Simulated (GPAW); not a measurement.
# GaN (P6_3mc) in GPAW: further runs

Aim: see how the results for GaN move with the level of theory and the settings. Levels: PBE, RPBE+D3(BJ). Tasks: single point, relaxation of cell and atoms.

Program: GPAW 26.7.0. These are calculated values, not measurements. Logs are shortened: lines on timing, memory, paths and dates and some standing lists are left out, and cuts for length are marked. The log counts tension as positive stress, the text compression.

**1. The crystal as given**

Symmetry: P6_3mc, No. 186, hexagonal system. The conventional cell has a = 3.180 Å, b = 3.180 Å, c = 5.166 Å, α = 90.00°, β = 90.00°, γ = 120.00°. Ga (site symmetry 3m) is surrounded by 4 N at 1.94 to 1.95 Å. N (site symmetry 3m) has 4 Ga at 1.94 to 1.95 Å as nearest neighbours.

**2. Single point, PBE**

File run.py:

```python
from ase import Atoms
from ase.dft.bandgap import bandgap
from ase.io import write
from ase.units import GPa
from gpaw import GPAW, PW

atoms = Atoms(['Ga', 'Ga', 'N', 'N'],
              cell=[[3.18, 0.0, 0.0],
                    [-1.59, 2.753960784, 0.0],
                    [0.0, 0.0, 5.166]],
              scaled_positions=[[0.6666666667, 0.3333333333, 0.5],
                                [0.3333333333, 0.6666666667, 0.0],
                                [0.6666666667, 0.3333333333, 0.875],
                                [0.3333333333, 0.6666666667, 0.375]],
              pbc=True)

calc = GPAW(mode=PW(340),
            xc='PBE',
            kpts={'size': (7, 7, 4), 'gamma': True},
            occupations={'name': 'fermi-dirac', 'width': 0.05},
            nbands=18,
            convergence={'density': 1e-05, 'energy': 1e-05},
            maxiter=75,
            txt='gpaw.txt')
atoms.calc = calc
energy = atoms.get_potential_energy()
forces = atoms.get_forces()
stress = atoms.get_stress()
calc.write('gs.gpw')
write('result.traj', atoms)
print(f'Energy: {energy:.6f} eV')
print('Forces (eV/A):')
print(forces.round(4))
print('Stress (GPa):', (stress / GPa).round(3))
print('Fermi level:', round(calc.get_fermi_level(), 4), 'eV')
print(f'Gap: {bandgap(calc)[0]:.4f} eV, direct: {bandgap(calc, direct=True)[0]:.4f} eV')
```

Potentials or basis: GPAW PAW data sets (gpaw-data 1.2.1), pw.

The run is started by

```console
> OMP_NUM_THREADS=1 python run.py
```

gpaw.txt:

```text
__  _  _
 | _ |_)|_||  |
 |__||  | ||/\| - 26.7.0

Input parameters:
  mode=PW(ecut=340.0),
  convergence={'density': 1e-05, 'energy': 1e-05},
  kpts=MonkhorstPack(size=(7, 7, 4), gamma=True),
  maxiter=75,
  nbands=18,
  occupations=Occupations(name='fermi-dirac', width=0.05),
  xc=XC(name='PBE')

Diagonalizing LCAO Hamiltonian
Converting LCAO to pw mode

           N

           Ga
        N

        Ga

Atoms  # Å, Bohr magnetons
|   | symbol |         x |        y |        z |    initial magnetic moments |
|---|--------|-----------|----------|----------|-----------------------------|
| 0 |     Ga |  1.590000 | 0.917987 | 2.583000 | ( 0.0000,  0.0000,  0.0000) |
| 1 |     Ga | -0.000000 | 1.835974 | 0.000000 | ( 0.0000,  0.0000,  0.0000) |
| 2 |      N |  1.590000 | 0.917987 | 4.520250 | ( 0.0000,  0.0000,  0.0000) |
| 3 |      N | -0.000000 | 1.835974 | 1.937250 | ( 0.0000,  0.0000,  0.0000) |

Unit cell  # Å
| periodic |         x |        y |        z |  lengths |     angles |
|----------|-----------|----------|----------|----------|------------|
|      yes |  3.180000 | 0.000000 | 0.000000 | 3.180000 |  90.000000 |
|      yes | -1.590000 | 2.753961 | 0.000000 | 3.180000 |  90.000000 |
|      yes |  0.000000 | 0.000000 | 5.166000 | 5.166000 | 120.000000 |

Number of symmetries: 6
Symmetry operations  # r_c * U_cc + t_c -> r_c
|   | kind |            matrix            |
|---|------|------------------------------|
| 0 |  σ   |  1, 1, 0,  0,-1, 0,  0, 0, 1 |
| 1 |  E   |  1, 0, 0,  0, 1, 0,  0, 0, 1 |
| 2 |  C3  |  0, 1, 0, -1,-1, 0,  0, 0, 1 |
| 3 |  σ   |  0,-1, 0, -1, 0, 0,  0, 0, 1 |
| 4 |  σ   | -1, 0, 0,  1, 1, 0,  0, 0, 1 |
| 5 |  C3  | -1,-1, 0,  1, 0, 0,  0, 0, 1 |

BZ-sampling:
  Number of BZ points: 196
  Number of IBZ points: 28

  Monkhorst-Pack size: [7, 7, 4]
  Monkhorst-Pack shift: [0.0, 0.0, 0.125]

K-points  # in reciprocal-cell coordinates
|     |                                coordinates |     weight |
|-----|--------------------------------------------|------------|
|   0 | (  0.00000000,   0.00000000,   0.00000000) | 0.00510204 |
|   1 | (  0.00000000,   0.00000000,   0.25000000) | 0.01020408 |
|   2 | (  0.00000000,   0.00000000,   0.50000000) | 0.00510204 |
|   3 | (  0.14285714,   0.00000000,  -0.25000000) | 0.03061224 |
|   4 | (  0.14285714,   0.00000000,   0.00000000) | 0.03061224 |
|   5 | (  0.14285714,   0.00000000,   0.25000000) | 0.03061224 |
|   6 | (  0.14285714,   0.00000000,   0.50000000) | 0.03061224 |
|   7 | (  0.28571429,  -0.14285714,   0.00000000) | 0.03061224 |
|   8 | (  0.28571429,  -0.14285714,   0.25000000) | 0.06122449 |
|   9 | (  0.28571429,  -0.14285714,   0.50000000) | 0.03061224 |
| ... |                                            |            |
|  27 | (  0.42857143,   0.42857143,   0.50000000) | 0.03061224 |

Plane wave coefficients: 658
Cutoff: 340.0 eV

Spin-components: 1 (collinear spins)
Bands:           18
Projectors:      20
Spin-degeneracy: 2
Datatype:        complex128

Parallelization:
  kpt:    1
  domain: 1
  band:   1

Density:
  Valence electrons: 16.0
  Components: 1
  Grid points: [14 14 24]
  Charge: 0.0  # |e|

Potential:
  Grid points: [14 14 24]

species:
  Ga:
    name:    Gallium
    Z:       31.0
    valence: 3
    core:    28
    charge:  0.0  # [|e|]
    compensation charges:
      type: gauss
      rc: 0.37  # [Å]
      lmax: 2
    cutoffs:
      filter: 2.06  # [Å]
      core: 4.17  # [Å]
    projectors
    | kind |    occ | energy [eV] | rcut [Å] |
    |------|--------|-------------|----------|
    |   4s |  2.000 |      -8.945 |    1.164 |
    |   4p |  1.000 |      -2.580 |    1.164 |
    |    s |        |      18.266 |    1.164 |
    |    p |        |      24.631 |    1.164 |
    |    d |        |       0.000 |    1.164 |

    Using partial waves for Ga as LCAO basis

  N:
    name:    Nitrogen
    Z:       7.0
    valence: 5
    core:    2
    charge:  0.0  # [|e|]
    compensation charges:
      type: gauss
      rc: 0.18  # [Å]
      lmax: 2
    cutoffs:
      filter: 1.11  # [Å]
      core: 0.96  # [Å]
    projectors
    | kind |    occ | energy [eV] | rcut [Å] |
    |------|--------|-------------|----------|
    |   2s |  2.000 |     -18.583 |    0.603 |
    |   2p |  3.000 |      -7.089 |    0.529 |
    |    s |        |       8.629 |    0.603 |
    |    p |        |      20.123 |    0.529 |
    |    d |        |       0.000 |    0.577 |

    Using partial waves for N as LCAO basis

Reference energy: -108732.786066  # eV

eigensolver:
  PPCG
  Converge bands: occupied
  niter=2

density mixing:
  MSR1-Mixer
  Pratt-step length: 0.05
  Maximum mixing coefficient: 0.75
  Old densities: 10
  SVD Regularization: 0.005
  Good broyden scale: 1.0
  Trust region scale: 1.0
  Backstep threshold: 4.0
  History deletion threshold: 6.0
  Fourier metric: weight=20.0, sigma=0.015

occupation numbers:
  Fermi-Dirac:
    width: 0.0500  # eV

poisson solver:
  ecut: 2720.0  # eV

xc functional:
  name: PBE with 2 nearest neighbor stencil

convergence criteria:
- Maximum integral of absolute [dens]ity change: 1e-05 electrons / valence electron
- Maximum [total energy] change in last 3 cyles: 1e-05 eV / valence electron
- Maximum integral of absolute [eigenst]ate change: 4e-08 eV^2 / valence electron
maximum number of iterations: 75

SCF iterations
|iter     | |      energy | eigst |  dens |
|---------|-|-------------|-------|-------|
|iter:   1| |  -18.940207 | -0.22 |       |
|iter:   2| |  -18.501973 | -2.16 | -0.66 |
|iter:   3| |  -17.077766 | -0.94 | -0.70 |
|iter:   4| |  -17.057403 | -3.24 | -1.31 |
|iter:   5| |  -17.053655 | -3.69 | -1.69 |
|iter:   6| |  -17.053735 | -5.28 | -2.86 |
|iter:   7| |  -17.053761c| -6.11 | -3.23 |
|iter:   8| |  -17.053759c| -6.84 | -3.78 |
|iter:   9| |  -17.053759c| -7.65c| -4.46 |
|iter:  10| |  -17.053759c| -8.24c| -4.84 |
|iter:  11| |  -17.053759c| -9.34c| -5.62c|

Converged in 11 steps
Energy contributions relative to reference atoms: (reference = -108732.786066)

Energy contributions:
  Kinetic:          47.096340
  Coulomb:         -33.393890
  Zero:              0.259936
  External:          0.000000
  Xc:              -31.016144
  Entropy:          -0.000000
  Spinorbit:         0.000000
  ----------------------------
  Free energy:     -17.053759
  Extrapolated:    -17.053759

dipole moment: (-0.000023, -0.000040, -11.485187)  # |e|*Ang

Fermi level: 7.565
Eigenvalues  # (at kpt = [0.000, 0.000, 0.000])
| band index |      eig [eV] | occ [0-2] |
|------------|---------------|-----------|
|          0 |        -9.880 |     2.000 |
|          1 |        -7.649 |     2.000 |
|          2 |        -0.435 |     2.000 |
|          3 |         5.748 |     2.000 |
|          4 |         5.749 |     2.000 |
|          5 |         6.800 |     2.000 |
[... 8 lines left out ...]
|         14 |        18.538 |     0.000 |
|         15 |        18.538 |     0.000 |
|        ... |               |           |
|         17 |        21.884 |     0.000 |

Gap: 1.421 eV
Transition (v -> c):
  (s=0, k=0, n=7, [0.00, 0.00, 0.00]) -> (s=0, k=0, n=8, [0.00, 0.00, 0.00])
No difference between direct/indirect transitions

Forces  # eV/Ang
|       x |        y |        z |
|---------|----------|----------|
| 0.00000 |  0.00000 | -0.18122 |  # Ga   0
| 0.00000 |  0.00000 | -0.18118 |  # Ga   1
| 0.00000 | -0.00000 |  0.17394 |  # N    2
| 0.00000 |  0.00000 |  0.17386 |  # N    3

Stress tensor  # eV/Ang^3
|         x |        y |         z |
|-----------|----------|-----------|
|  0.233230 | 0.000000 | -0.000000 |
|  0.000000 | 0.233230 |  0.000000 |
| -0.000000 | 0.000000 |  0.218909 |

# Writing to gs.gpw (mode='')
```

stdout:

```text
Energy: -17.053759 eV
Forces (eV/A):
[[ 0.      0.     -0.1812]
 [ 0.      0.     -0.1812]
 [ 0.     -0.      0.1739]
 [ 0.      0.      0.1739]]
Stress (GPa): [37.368 37.368 35.073  0.    -0.     0.   ]
Fermi level: 7.5651 eV
Gap: 1.4206 eV, direct: 1.4206 eV
```

Run time: 8.4 s. Hardware: 1 thread of Arm Neoverse V1, shared host; peak memory 0.13 GiB.

These settings aren't checked as converged: the numbers below hold their error.

What came out:

* Free energy: -17.0538 eV
* Pressure: -36.6 GPa
* Largest force: 0.181 eV/Å
* Band gap on the k mesh: 1.42 eV, direct

Caveat: the cutoff is short for stress and forces, so pressures can be off by a GPa or more; the data sets keep Ga 3d, Li 1s and Be 1s frozen, and some such compounds lay over 1.5 % in volume off other programs; the pressure on the cell as given is tens of GPa.

**3. Single point, PBE**

File run.py:

```python
from ase.dft.bandgap import bandgap
from ase.io import write
from ase.spacegroup import crystal
from ase.units import GPa
from gpaw import GPAW, PW

# Ga 2b
# N 2b
atoms = crystal(['Ga', 'N'],
                basis=[[0.6666666667, 0.3333333333, 0.5],
                       [0.6666666667, 0.3333333333, 0.875]],
                spacegroup=186, setting=1,  # P6_3mc
                cellpar=[3.18, 3.18, 5.166, 90.0, 90.0, 120.0],
                primitive_cell=True)

calc = GPAW(mode=PW(400),
            xc='PBE',
            kpts={'size': (7, 7, 4), 'gamma': True},
            occupations={'name': 'fermi-dirac', 'width': 0.05},
            nbands=18,
            convergence={'density': 1e-05, 'energy': 1e-05},
            maxiter=50,
            txt='gpaw.txt')
atoms.calc = calc
energy = atoms.get_potential_energy()
forces = atoms.get_forces()
stress = atoms.get_stress()
calc.write('gs.gpw')
write('result.traj', atoms)
print(f'Energy: {energy:.6f} eV')
print('Forces (eV/A):')
print(forces.round(4))
print('Stress (GPa):', (stress / GPa).round(3))
print('Fermi level:', round(calc.get_fermi_level(), 4), 'eV')
print(f'Gap: {bandgap(calc)[0]:.4f} eV, direct: {bandgap(calc, direct=True)[0]:.4f} eV')
```

Potentials or basis: GPAW PAW data sets (gpaw-data 1.2.1), pw.

The run is started by

```console
> OMP_NUM_THREADS=1 python run.py
```

It took 9.5 s on 1 thread of Arm Neoverse V1, shared host; peak memory 0.14 GiB.

These settings aren't checked as converged: the numbers below hold their error.

What came out:

```yaml
Free_energy: -20.3763 eV
Pressure: -20.1 GPa
Largest_force: 0.182 eV/Å
Band_gap_on_the_k_mesh: 1.74 eV, direct
```

Caveat: the cutoff is short for stress and forces, so pressures can be off by a GPa or more; the data sets keep Ga 3d, Li 1s and Be 1s frozen, and some such compounds lay over 1.5 % in volume off other programs.

**4. Relaxation of cell and atoms, RPBE+D3(BJ), target pressure 1 GPa, at which the enthalpy is minimised**

File run.py:

```python
from ase.calculators.mixing import SumCalculator
from ase.filters import FrechetCellFilter
from ase.io import read, write
from ase.optimize import BFGS
from ase.units import GPa
from dftd3.ase import DFTD3
from gpaw import GPAW, PW

atoms = read('GaN.cif')

calc = GPAW(mode=PW(800),
            xc='RPBE',
            kpts={'size': (7, 7, 4), 'gamma': True},
            occupations={'name': 'fermi-dirac', 'width': 0.05},
            nbands=18,
            convergence={'density': 1e-05, 'energy': 1e-05},
            maxiter=150,
            txt='gpaw.txt')
atoms.calc = SumCalculator([calc, DFTD3(method='rpbe', damping='d3bj')])
opt = BFGS(FrechetCellFilter(atoms, scalar_pressure=1 * GPa), trajectory='relax.traj', logfile='-')
done = opt.run(fmax=0.05, steps=100)
calc.write('gs.gpw')
write('result.traj', atoms)
print('Converged:', done)
print('Cell:', atoms.cell.cellpar().round(4))
print('Volume:', round(atoms.get_volume(), 4))
print(atoms.get_scaled_positions().round(5))
```

File GaN.cif:

```cif
data_GaN
_cell_length_a 3.18000000
_cell_length_b 3.18000000
_cell_length_c 5.16600000
_cell_angle_alpha 90.00000000
_cell_angle_beta 90.00000000
_cell_angle_gamma 120.00000000
_space_group_name_H-M_alt 'P1'
_space_group_name_Hall 'P 1'
_space_group_IT_number 1
loop_
_space_group_symop_operation_xyz
'x,y,z'
loop_
_atom_site_label
_atom_site_type_symbol
_atom_site_symmetry_multiplicity
_atom_site_Wyckoff_symbol
_atom_site_fract_x
_atom_site_fract_y
_atom_site_fract_z
_atom_site_occupancy
Ga1 Ga 1 a 0.6666666667 0.3333333333 0.5000000000 1
Ga2 Ga 1 a 0.3333333333 0.6666666667 0.0000000000 1
N1 N 1 a 0.6666666667 0.3333333333 0.8750000000 1
N2 N 1 a 0.3333333333 0.6666666667 0.3750000000 1
```

Potentials or basis: the program's PAW data sets (release 1.2.1) made for this functional, pw.

The run is started by

```console
> OMP_NUM_THREADS=1 python run.py
```

Run time: 92 s. Hardware: 1 thread of Arm Neoverse V1, shared host; peak memory 0.24 GiB.

The run converged. Its results:

```
Free energy                                            : -27.0099 eV
Relaxed volume                                         : 11.25 Å³/atom
Relaxed cell                                           : a = 3.175 Å, b = 3.175 Å, c = 5.157 Å, α = 90.00°, β = 90.00°, γ = 120.00°
Space group after relaxing (to 0.05 Å)                 : P6_3mc (No. 186)
Energy change on relaxing (the enthalpy is what falls) : -0.2 meV/atom
Ionic steps                                            : 5
Pressure after relaxing                                : 1.0 GPa
Largest force after relaxing                           : 0.011 eV/Å
Band gap on the k mesh                                 : 2.17 eV, direct
Dispersion energy per atom                             : -1.152 eV
```

Forces in eV/Å, atoms in the order of the input:
```
Ga   0.000  0.000  0.010
Ga   0.000  0.000  0.010
N    0.000  0.000 -0.011
N    0.000  0.000 -0.011
```

Stress tensor (GPa, compression positive):
```
1.21 0.00 0.00
0.00 1.21 0.00
0.00 0.00 0.63
```

Step by step:
```
step  energy change (eV)  largest force (eV/Å)  pressure (GPa)  volume (Å³)
   1              0.0000                0.1974           -0.14        45.24
   2             -0.0017                0.0941            0.04        45.20
   3             -0.0018                0.0058            0.38        45.13
   4             -0.0016                0.0134            0.54        45.10
   5             -0.0009                0.0109            1.02        45.01
```

Final structure:
```cif
data_structure
_symmetry_space_group_name_H-M 'P 1'
_symmetry_Int_Tables_number 1
_cell_length_a 3.1746
_cell_length_b 3.1746
_cell_length_c 5.1567
_cell_angle_alpha 90.000
_cell_angle_beta 90.000
_cell_angle_gamma 120.000
_cell_volume 45.01
loop_
_atom_site_label
_atom_site_type_symbol
_atom_site_fract_x
_atom_site_fract_y
_atom_site_fract_z
_atom_site_occupancy
Ga1 Ga 0.66667 0.33333 0.49877 1
Ga2 Ga 0.33333 0.66667 0.99877 1
N1 N 0.66667 0.33333 0.87622 1
N2 N 0.33333 0.66667 0.37621 1
```

Levels at points of the mesh, in eV from the valence-band top:
```
           k point  band 6  band 7  band 8  band 9  band 10  band 11
(0.00, 0.00, 0.00)   -0.01    0.00    0.00    2.17     4.50     9.50
(0.00, 0.00, 0.50)   -0.54   -0.54   -0.54    4.50     4.50     8.75
```

Caveat: the data sets keep Ga 3d, Li 1s and Be 1s frozen, and some such compounds lay over 1.5 % in volume off other programs; the real-space grid changes only in steps as the cell moves.
